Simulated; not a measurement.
# NbTe2 (P-3m1): convergence with wavefunction cutoff

Aim: find how far wavefunction cutoff must go before the results for NbTe2 settle, at PBEsol. This setting moves, with any that are tied to it; all else stays.

All numbers are computed with an electronic-structure code; they aren't measurements. Logs are shortened: lines on timing, memory, paths and dates and some standing lists are left out, and cuts for length are marked.

## (1) Starting point

Symmetry: P-3m1, No. 164, trigonal system. The conventional cell has a = 3.720 Å, b = 3.720 Å, c = 7.148 Å, α = 90.00°, β = 90.00°, γ = 120.00°. Around Te (site symmetry 3m) lie 3 Nb at 2.81 Å. Around Nb (site symmetry -3m) lie 6 Te at 2.81 Å.

Measurements of this composition are mostly on another form, of space group No. 12.

## (2) With wavefunction cutoff 200 eV

input.yaml reads:

```yaml
crystal:
  lattice:
    - [3.7204640793, 0.0, 0.0]
    - [-1.8602320396, 3.2220164065, 0.0]
    - [0.0, 0.0, 7.1482664684]
  atoms:
    - { symbol: Te, position: [0.3333333333, 0.6666666667, 0.25436777] }
    - { symbol: Te, position: [0.6666666667, 0.3333333333, 0.74563223] }
    - { symbol: Nb, position: [0.0, 0.0, 0.0] }
hamiltonian:
  xc: pbesol
  pseudopotentials: { kind: paw_fr }
magnetization:
  noncollinear: true
  spin_orbit: true
kpoints:
  mp_grid: { grid: [7, 7, 3] }
scf:
  occupations: { method: gaussian, width: 0.1 }
output:
  forces: true
  stress: true
  eigenvalues: true
basis:
  ecutwfc: "200 eV"
```

Potentials or basis: built-in PAW.

Command:

```bash
$ dft run input.yaml --threads 2 --pin off --max-ram 5632MiB --backend cpu --events-out ev --progress --plain --runs-dir out
```

It took 7.3 s on 2 threads of Intel Xeon at 2.50GHz (Skylake/Cascade Lake), shared host; peak memory 0.49 GiB.

Results:

| Quantity | Value |
| --- | --- |
| Free energy | -18288.6337 eV |
| Pressure | -6.0 GPa |
| Largest force | 0.427 eV/Å |
| Band gap on the k mesh | none (metal or under the smearing width) |

## (3) With wavefunction cutoff 250 eV

Edit input.yaml of step 2 so:

```diff
@@ -24,2 +24,2 @@
 basis:
-  ecutwfc: "200 eV"
+  ecutwfc: "250 eV"
```

Potentials or basis: built-in PAW.

Command:

```bash
$ dft run input.yaml --threads 2 --pin off --max-ram 5632MiB --backend cpu --events-out ev --progress --plain --runs-dir out
```

It took 8.8 s on 2 threads of Intel Xeon at 2.50GHz (Skylake/Cascade Lake), shared host; peak memory 0.51 GiB.

Results:

| Property | Result |
| --- | --- |
| Free energy | -18304.0402 eV |
| Pressure | -3.2 GPa |
| Largest force | 0.006 eV/Å |
| Band gap on the k mesh | none (metal or under the smearing width) |

## (4) With wavefunction cutoff 300 eV

Edit input.yaml of step 3 so:

```diff
@@ -24,2 +24,2 @@
 basis:
-  ecutwfc: "250 eV"
+  ecutwfc: "300 eV"
```

Command:

```bash
$ dft run input.yaml --threads 2 --pin off --max-ram 5632MiB --backend cpu --events-out ev --progress --plain --runs-dir out
```

Wall time 13 s (2 threads of Intel Xeon at 2.50GHz (Skylake/Cascade Lake), shared host); peak memory 0.55 GiB.

What came out:

* Free energy: -18305.8697 eV
* Pressure: -3.5 GPa
* Largest force: 0.106 eV/Å
* Band gap on the k mesh: none (metal or under the smearing width)

## (5) With wavefunction cutoff 350 eV

Edit input.yaml of step 4 so:

```diff
@@ -24,2 +24,2 @@
 basis:
-  ecutwfc: "300 eV"
+  ecutwfc: "350 eV"
```

Command:

```bash
$ dft run input.yaml --threads 2 --pin off --max-ram 5632MiB --backend cpu --events-out ev --progress --plain --runs-dir out
```

Run time: 14 s. Hardware: 2 threads of Intel Xeon at 2.50GHz (Skylake/Cascade Lake), shared host; peak memory 0.58 GiB.

Results:

- Free energy: -18306.0120 eV
- Pressure: -3.5 GPa
- Largest force: 0.108 eV/Å
- Band gap on the k mesh: none (metal or under the smearing width)

## (6) With wavefunction cutoff 400 eV

Edit input.yaml of step 5 so:

```diff
@@ -24,2 +24,2 @@
 basis:
-  ecutwfc: "350 eV"
+  ecutwfc: "400 eV"
```

Potentials or basis: built-in PAW.

Command:

```bash
$ dft run input.yaml --threads 2 --pin off --max-ram 5632MiB --backend cpu --events-out ev --progress --plain --runs-dir out
```

Run time: 18 s. Hardware: 2 threads of Intel Xeon at 2.50GHz (Skylake/Cascade Lake), shared host; peak memory 0.62 GiB.

Results (log left out):

```yaml
Free_energy: -18306.0175 eV
Pressure: -3.5 GPa
Largest_force: 0.108 eV/Å
Band_gap_on_the_k_mesh: none (metal or under the smearing width)
```

## (7) With wavefunction cutoff 450 eV

Edit input.yaml of step 6 so:

```diff
@@ -24,2 +24,2 @@
 basis:
-  ecutwfc: "400 eV"
+  ecutwfc: "450 eV"
```

Command:

```bash
$ dft run input.yaml --threads 2 --pin off --max-ram 5632MiB --backend cpu --events-out ev --progress --plain --runs-dir out
```

Run time: 21 s. Hardware: 2 threads of Intel Xeon at 2.50GHz (Skylake/Cascade Lake), shared host; peak memory 0.66 GiB.

It converged, with:

```yaml
Free_energy: -18306.0196 eV
Pressure: -3.5 GPa
Largest_force: 0.108 eV/Å
Band_gap_on_the_k_mesh: none (metal or under the smearing width)
```

## (8) With wavefunction cutoff 500 eV

Edit input.yaml of step 7 so:

```diff
@@ -24,2 +24,2 @@
 basis:
-  ecutwfc: "450 eV"
+  ecutwfc: "500 eV"
```

Command:

```bash
$ dft run input.yaml --threads 2 --pin off --max-ram 5632MiB --backend cpu --events-out ev --progress --plain --runs-dir out
```

Wall time 22 s (2 threads of Intel Xeon at 2.50GHz (Skylake/Cascade Lake), shared host); peak memory 0.7 GiB.

The run converged. Its results:

```
Free energy            : -18306.0205 eV
Pressure               : -3.5 GPa
Largest force          : 0.108 eV/Å
Band gap on the k mesh : none (metal or under the smearing width)
```

## (9) With wavefunction cutoff 600 eV

Edit input.yaml of step 8 so:

```diff
@@ -24,2 +24,2 @@
 basis:
-  ecutwfc: "500 eV"
+  ecutwfc: "600 eV"
```

Potentials or basis: built-in PAW.

Command:

```bash
$ dft run input.yaml --threads 2 --pin off --max-ram 5632MiB --backend cpu --events-out ev --progress --plain --runs-dir out
```

It took 25 s on 2 threads of Intel Xeon at 2.50GHz (Skylake/Cascade Lake), shared host; peak memory 0.79 GiB.

It converged, with:

- Free energy: -18306.0209 eV
- Pressure: -3.5 GPa
- Largest force: 0.109 eV/Å
- Band gap on the k mesh: none (metal or under the smearing width)

## (10) With wavefunction cutoff 800 eV

Edit input.yaml of step 9 so:

```diff
@@ -24,2 +24,2 @@
 basis:
-  ecutwfc: "600 eV"
+  ecutwfc: "800 eV"
```

Potentials or basis: built-in PAW.

Command:

```bash
$ dft run input.yaml --threads 2 --pin off --max-ram 5632MiB --backend cpu --events-out ev --progress --plain --runs-dir out
```

The program printed:

```text
Warning: RAYON_NUM_THREADS=2 ignored (pool sized by the plan → 2); use --threads N
Engine: dft, x86_64-unknown-linux-gnu
Pseudopotentials: kind: paw_fr
Pseudopotential: Te, paw_fr, valence charge 16, recommended cutoff 420 eV (normal), Te.paw#standard-fr
Pseudopotential: Nb, paw_fr, valence charge 13, recommended cutoff 420 eV (normal), Nb.paw#standard-fr
Functional definition: PBEsol
  exchange = pbesol_x
  correlation = pbesol_c
non-collinear run that drives no moment, with spin-orbit: no starting moment large enough to seed its density (crystal.atoms[].spin), no starting occupations that ask for one, no magnetisation constraint and no magnetic field, so the semilocal B_xc is pinned to zero
Crystal: 3 atoms, lattice volume = 85.689 Å³
Basis set: ecut = 800 eV, 4371 PW (Γ), exchange–correlation on 72×72×144 points (8 copies of the dense FFT grid, shifted against one another)
Bands: 54, of which v1, the nominal top of the filled ones, is band 45 counted from 1 (44 counted from 0)
[... 48 lines left out ...]
  E_paw        = -12194.551135  (= ΣΔE_a)
  E_vpaw       = -870.466827  (= ΣTr[D̂ρ^β])
  E_aug_tail   = 0.000046  (compensation charges beyond the density's cutoff)
  E_ewald      = -4292.340511
  E_core_change = 0.946436  (= ΣΔE_core)
  E_smearing   = -0.014704  (= −TS)
  E_closure    = -0.000000  (closes the sum)
  Σ components = -18306.021117   (vs F -18306.021117, Δ=0.00e0)
--- Forces (eV/Å), atoms counted from 1 ---
  atom   1  Te     0.00000000    -0.00000000    -0.10861828
  atom   2  Te     0.00000000     0.00000000     0.10861828
  atom   3  Nb    -0.00000000     0.00000000     0.00000000
  max |Σ_I F_I| component: 2.78e-17 eV/Å
--- Stress (GPa, compression-positive) ---
       -3.996458       0.000000       0.000000
        0.000000      -3.996458      -0.000000
        0.000000      -0.000000      -2.432718
  P = ⅓ Tr σ = -3.4752 GPa (-34.752 kbar)
--- Band table (eV; the first three rows and the last of 20) ---
  k-point 0: bands = ["-44.7867", "-44.7867", "-26.9581", "-26.9581", "-26.9571", "-26.9571", "-26.9251", "-26.9251", "-26.9249", "-26.9249", "-25.5003", "-25.5003", "-25.4971", "-25.4971", "-25.4728", "-25.4728", "-25.4718", "-25.4718", "-25.4539", "-25.4539", "-25.4531", "-25.4531", "-22.3109", "-22.3109", "-20.1943", "-20.1943", "-20.1884", "-20.1884", "-1.9711", "-1.9711", "-0.8399", "-0.8399", "5.1203", "5.1203", "8.2275", "8.2275", "8.4525", "8.4525", "9.6721", "9.6721", "10.0692", "10.0692", "10.5473", "10.5473", "10.5478", "10.5478", "11.2580", "11.2580", "11.8619", "11.8619", "13.7726", "13.7726", "14.2665", "14.2665"]
  k-point 1: bands = ["-44.7867", "-44.7867", "-26.9582", "-26.9582", "-26.9570", "-26.9570", "-26.9255", "-26.9255", "-26.9245", "-26.9245", "-25.5004", "-25.5004", "-25.4971", "-25.4971", "-25.4733", "-25.4733", "-25.4713", "-25.4713", "-25.4539", "-25.4539", "-25.4531", "-25.4531", "-22.3109", "-22.3109", "-20.1943", "-20.1943", "-20.1884", "-20.1884", "-1.8061", "-1.8061", "-1.0991", "-1.0991", "5.8102", "5.8102", "8.0902", "8.0902", "8.2502", "8.2502", "8.4680", "8.4680", "10.5115", "10.5115", "10.5436", "10.5436", "10.8246", "10.8246", "11.0910", "11.0910", "11.7466", "11.7466", "13.9546", "13.9546", "14.4796", "14.4796"]
  k-point 2: bands = ["-44.7852", "-44.7852", "-26.9572", "-26.9572", "-26.9566", "-26.9566", "-26.9254", "-26.9254", "-26.9245", "-26.9245", "-25.4988", "-25.4988", "-25.4963", "-25.4963", "-25.4730", "-25.4730", "-25.4725", "-25.4725", "-25.4538", "-25.4538", "-25.4523", "-25.4523", "-22.3166", "-22.3166", "-20.2112", "-20.2112", "-20.1870", "-20.1870", "-1.7297", "-1.7297", "-0.7283", "-0.7283", "5.4254", "5.4254", "7.7110", "7.7110", "8.4257", "8.4257", "9.0762", "9.0762", "9.8647", "9.8647", "10.1233", "10.1233", "10.2234", "10.2234", "11.2998", "11.2998", "11.8760", "11.8760", "13.3435", "13.3435", "13.9185", "13.9185"]
  k-point 19: bands = ["-44.7784", "-44.7784", "-26.9543", "-26.9543", "-26.9530", "-26.9530", "-26.9251", "-26.9251", "-26.9239", "-26.9239", "-25.4936", "-25.4936", "-25.4907", "-25.4907", "-25.4768", "-25.4768", "-25.4726", "-25.4726", "-25.4516", "-25.4516", "-25.4504", "-25.4504", "-22.3446", "-22.3446", "-20.2835", "-20.2835", "-20.1864", "-20.1864", "-0.1419", "-0.1419", "-0.0467", "-0.0467", "5.9158", "5.9158", "6.2854", "6.2854", "6.9664", "6.9664", "7.4899", "7.4899", "7.9798", "7.9798", "8.1868", "8.1868", "11.1533", "11.1533", "11.3517", "11.3517", "12.0334", "12.0334", "13.1355", "13.1355", "14.2050", "14.2050"]
```

It took 36 s on 2 threads of Intel Xeon at 2.50GHz (Skylake/Cascade Lake), shared host; peak memory 0.99 GiB.

Results:

```yaml
Free_energy: -18306.0211 eV
Pressure: -3.5 GPa
Largest_force: 0.109 eV/Å
Band_gap_on_the_k_mesh: none (metal or under the smearing width)
```

## (11) The series at a glance

| wavefunction cutoff | energy less the tightest run, at zero smearing (meV/atom) | pressure (GPa) | largest force (eV/Å) | SCF cycles | CPU time (s) | peak memory (GiB) |
| --- | --- | --- | --- | --- | --- | --- |
| 200 eV | 5795.57 | -6.00 | 0.427 | 10 | 12 | 0.49 |
| 250 eV | 660.35 | -3.17 | 0.006 | 10 | 15 | 0.51 |
| 300 eV | 50.48 | -3.46 | 0.106 | 10 | 19 | 0.55 |
| 350 eV | 3.03 | -3.47 | 0.108 | 10 | 22 | 0.58 |
| 400 eV | 1.22 | -3.47 | 0.108 | 10 | 28 | 0.62 |
| 450 eV | 0.49 | -3.47 | 0.108 | 10 | 31 | 0.66 |
| 500 eV | 0.20 | -3.47 | 0.108 | 10 | 33 | 0.7 |
| 600 eV | 0.08 | -3.47 | 0.109 | 10 | 43 | 0.79 |
| 800 eV | 0.00 | -3.48 | 0.109 | 10 | 62 | 0.99 |

Against the tightest run, the energy stays within 1 meV/atom from 450 eV on; the pressure stays within 0.1 GPa from 300 eV on; the largest force stays within 0.005 eV/Å from 300 eV on. The tightest run that finished is the yardstick and may itself not be fully converged.

Caveats: this functional lacks dispersion, which binds the layers, so the pressure and a relaxed spacing across them are unreliable; the PAW data sets come from PBE, with cores solved anew for the run's functional, which leaves a small shift of forces and pressure.
